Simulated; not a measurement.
Runs of the program on HfPbO3. Symmetry: Pm-3m, No. 221, cubic system. The conventional cell has a = 4.155 Å, b = 4.155 Å, c = 4.155 Å, α = 90.00°, β = 90.00°, γ = 90.00°. Around Pb (site symmetry m-3m) lie 12 O at 2.94 Å. Hf (site symmetry m-3m) is surrounded by 6 O at 2.08 Å. Around O (site symmetry 4/mmm) lie 2 Hf at 2.08 Å. The cell comes from a database or a generator and needn't be the stable form of this composition.

```tsv
task	level	potentials or basis	k mesh	cutoff (eV)	smearing	basis error allowed	gap on the mesh (eV)	pressure (GPa)	V0 of scaled cells (Å³/atom)	B0 (GPa)
band structure	r2SCAN	all-electron LAPW, scalar-relativistic	7 × 7 × 7	397	fermi-dirac 0.05 eV	0.002 eV/atom	(a)	-2.9	-	-
band structure	PBEsol	all-electron LAPW, scalar-relativistic	7 × 7 × 7	397	fermi-dirac 0.05 eV	0.002 eV/atom	2.62	-4.4	-	-
dielectric tensor	PBEsol	all-electron PAW datasets made for the crystal	7 × 7 × 7	520	fixed	-	2.62	-	-	-
equation of state	PBEsol	all-electron LAPW, scalar-relativistic	7 × 7 × 7	-	fermi-dirac 0.05 eV	0.002 eV/atom	-	-	13.98	176
equation of state	PBEsol	all-electron LAPW, scalar-relativistic	7 × 7 × 7	-	fermi-dirac 0.05 eV	0.001 eV/atom	-	-	13.98	176
band structure	LDA	all-electron LAPW, scalar-relativistic	7 × 7 × 7	397	fermi-dirac 0.05 eV	0.002 eV/atom	2.59	-8.7	-	-
single point	PBEsol	all-electron LAPW, scalar-relativistic	4 × 4 × 4	397	fermi-dirac 0.03 eV	0.002 eV/atom	2.32	-4.3	-	-
equation of state	LDA	all-electron LAPW, scalar-relativistic	7 × 7 × 7	-	fermi-dirac 0.05 eV	0.002 eV/atom	-	-	(b)	189
```

Alike in all rows: no spin polarisation; cell as given.

**Question.** Estimate the missing entries.

**Answer.** (a) 3.17; (b) 13.63.

Caveats: spin-orbit coupling is left out, which as a rule narrows the gap of such compounds by several tenths of an eV (some runs); the mesh misses the band edges, which the band path finds closer together (some runs); an odd mesh through Γ misses points on the zone boundary, where band edges often lie (some runs).

A k mesh can miss the band edges, and the runs leave out spin-orbit coupling on Hf, Pb.

Not every run made on this cell is shown here.

Time and hardware: 8 timed runs behind this (inputs of 5 atoms) needed 5 s to 4.9 min of wall time each (median 32 s), on 4 threads of various Arm Neoverse and Intel Xeon processors. Among them: PBEsol single point, 5 s; LDA band structure, 22 s; PBEsol band structure, 24 s; r2SCAN band structure, 25 s; PBEsol equation of state (2 runs), 97 s to 4.2 min each; LDA equation of state, 4.9 min. This isn't a like-for-like benchmark. The hosts were shared with other jobs. The program was a development build.
